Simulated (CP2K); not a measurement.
The system is NaF (Villiaumite).

```xyz
2
Lattice="3.2810 0.0000 0.0000 1.6405 2.8414 0.0000 1.6405 0.9471 2.6789" Properties=species:S:1:pos:R:3 pbc="T T T"
Na    0.0000    0.0000    0.0000
F     3.2810    1.8943    1.3395
```

Base run:

| Item | Value |
| --- | --- |
| Program | CP2K 2026.2 |
| Functional | BEEF-vdW |
| Potentials or basis | POTENTIAL_UZH Na GTH-PBE-q9, F GTH-PBE-q7; TZVP-MOLOPT-PBE-GTH basis |
| Density cutoff | 19048 eV |
| k mesh | 10 × 10 × 10 |
| Occupations | fermi-dirac, width 0.05 eV |
| Spin | no spin polarisation |

Its results: band gap on the k mesh 6.69 eV, direct; pressure 3.9 GPa.

Question: The run is repeated on the same cell with these changes: functional from BEEF-vdW to LDA. What comes out?

Answer: Band gap on the k mesh 5.81 eV, direct; pressure -3.4 GPa.

Caveats: the potentials were made for another functional, which shifts forces and pressure; the basis of atomic orbitals isn't converged, which shifts pressures, moduli and gaps; the run breaks the cell's symmetry a little (some runs).

A k mesh can miss the band edges.

Wall time of the runs with 2 atoms in the input: LDA single point, 42 s; BEEF-vdW single point, 51 s. They ran on one thread of Arm Neoverse V2. Launch command: `OMP_NUM_THREADS=1 cp2k.psmp -i naf_scf.inp -o naf_scf.out`. Each time covers all that its run computed. The hosts were shared with other jobs, which can slow a run.
